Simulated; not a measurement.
## BAsPbO5, one structure, two calculations

Cell: a computed structure from the Materials Project (it need not be an observed phase).

Space group P3_1 (No. 144); a = 7.2658, c = 7.0125 Å, γ = 120.00°.

| site | Wyckoff | site symmetry | x | y | z |
| --- | --- | --- | --- | --- | --- |
| B | 3a | 1 | 0.1056 | 0.0934 | 0.5664 |
| As | 3a | 1 | 0.0018 | 0.4051 | 0.7112 |
| Pb | 3a | 1 | 0.3960 | 0.9984 | 0.8776 |
| O10 | 3a | 1 | 0.9936 | 0.0430 | 0.0915 |
| O13 | 3a | 1 | 0.1566 | 0.5911 | 0.8736 |
| O16 | 3a | 1 | 0.8177 | 0.6645 | 0.1913 |
| O19 | 3a | 1 | 0.5393 | 0.3983 | 0.8895 |
| O22 | 3a | 1 | 0.6821 | 0.8164 | 0.8893 |

One atom of each set is listed.

First run. Computed with an electronic-structure code: DFT, PBE, plane waves and PAW, scalar-relativistic, 420 eV cutoff, Γ-centred 4×4×3 k-points, Fermi–Dirac smearing 0.02 eV.

```tsv
site	V_zz (10²¹ V/m²)	η
B	-0.73	0.82
As	11.02	0.85
Pb	-12.07	0.38
O10	10.26	0.73
O13	14.25	0.13
O16	12.09	0.61
O19	14.55	0.17
O22	12.32	0.58
```

Second run. The same atoms and settings, except that the functional is r2SCAN and the cutoff is 500 eV.

Q: Given the first result, estimate the second.

A: 

| site | V_zz | η | change of V_zz |
| --- | --- | --- | --- |
| B | -0.77 | 0.84 | -0.04 |
| As | 11.67 | 0.86 | +0.65 |
| Pb | -11.71 | 0.35 | +0.36 |
| O10 | 10.29 | 0.73 | +0.03 |
| O13 | 14.58 | 0.11 | +0.33 |
| O16 | 12.36 | 0.61 | +0.27 |
| O19 | 14.84 | 0.14 | +0.29 |
| O22 | 12.62 | 0.57 | +0.30 |

The largest change of V_zz is on As, from 11.02 to 11.67. In per cent, |V_zz| changes by +4 on B, +6 on As, -3 on Pb, 0 to +2 on O (all sites that start above 0.5).

Spin–orbit coupling is left out, which by the program's warning shifts gradients at and beside Pb by some per cent, and by up to a factor of two.
For the first run: The largest force is 0.4 eV/Å, so the atoms aren't at the calculated equilibrium and relaxing them would move these values.
For the second run: At this cell the r2SCAN pressure is -6 GPa, so with r2SCAN the cell would shrink if it were relaxed. The entry's cell may itself be off. The largest force is 1.1 eV/Å, so the atoms aren't at the calculated equilibrium and relaxing them would move these values.

Time and hardware: of two timed runs behind this (inputs of 24 atoms), the shorter needed 92 s of wall time and the longer 2.7 min, on one thread of Arm Neoverse V1. Launch command: `dft run input.yaml --threads 1 --pin off --max-ram 2560MiB --backend cpu --events-out ev --progress --plain --runs-dir out`. The hosts were shared with other jobs. The program was a development build.
